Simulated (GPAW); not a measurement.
Runs of GPAW 26.7.0 on TaC. It takes space group Fm-3m (No. 225, cubic). The conventional cell has a = 4.446 Å, b = 4.446 Å, c = 4.446 Å, α = 90.00°, β = 90.00°, γ = 90.00°. Ta (site symmetry m-3m) is surrounded by 6 C at 2.22 Å. C (site symmetry m-3m) has 6 Ta at 2.22 Å as nearest neighbours. 

| task | level | potentials or basis | U | k mesh | cutoff (eV) | smearing | maxiter | kernel | eta | response ecut | scissors | other keys | mesh quality | gap on the mesh (eV) | pressure (GPa) |
| --- | --- | --- | --- | --- | --- | --- | --- | --- | --- | --- | --- | --- | --- | --- | --- |
| electron localisation function | RPBE | the program's PAW data sets (release 1.2.1) made for this functional, pw | - | 6 × 6 × 6 | 680 | fermi-dirac 0.01 eV | 150 | - | - | - | - | - | coarse | none | 12.3 |
| optical spectrum | PBEsol+U | PAW data sets generated in the run's folder for this functional, pw | Ta d U = 3 eV | 8 × 8 × 8 | 650 | fermi-dirac 0.05 eV | 75 | ALDA | 0.02 eV | 50 eV | 0 eV | several, not listed | not flagged | none | - |
| density of states | PBEsol+D4 | PAW data sets generated in the run's folder for this functional, pw | - | 6 × 6 × 6 | 680 | fermi-dirac 0.01 eV | 150 | - | - | - | - | - | coarse | none | -3.6 |
| Fermi surface | RPBE | the program's PAW data sets (release 1.2.1) made for this functional, pw | - | 6 × 6 × 6 | 680 | fermi-dirac 0.01 eV | 150 | - | - | - | - | - | coarse | none | 12.3 |
| single point | PBEsol+U | PAW data sets generated in the run's folder for this functional, pw | Ta d U = 3 eV | 8 × 8 × 8 | 650 | fermi-dirac 0.05 eV | 120 | - | - | - | - | - | not flagged | none | (a) |

Alike in all rows: no spin polarisation; cell as given.

Task: Fill in the values left out.

Result: (a) 6.5.

Caveats: some runs use coarse meshes; the cutoff is short for stress and forces, so pressures can be off by a GPa or more (some runs); U without spin polarisation on a metal has little footing (some runs); the U is typed as a test and isn't derived for this compound (some runs); the intraband term hangs on this k mesh (some runs); the long-wavelength limit can be off by several per cent where d states take part (some runs); response on these states lacks terms of the Hamiltonian (some runs); these spectra lack excitons (some runs).

A k mesh can miss the band edges, and the runs leave out spin-orbit coupling on Ta.

A gap of «none» marks a metal or a gap under the smearing width.

Cost: 5 timed runs behind this needed 6 s to 3.9 min of wall time each (median 12 s), on one thread of various AMD EPYC, Arm Neoverse and Intel Xeon processors. Among them: PBEsol+U single point, 9.6 s. The hosts were shared, so the times are rough.
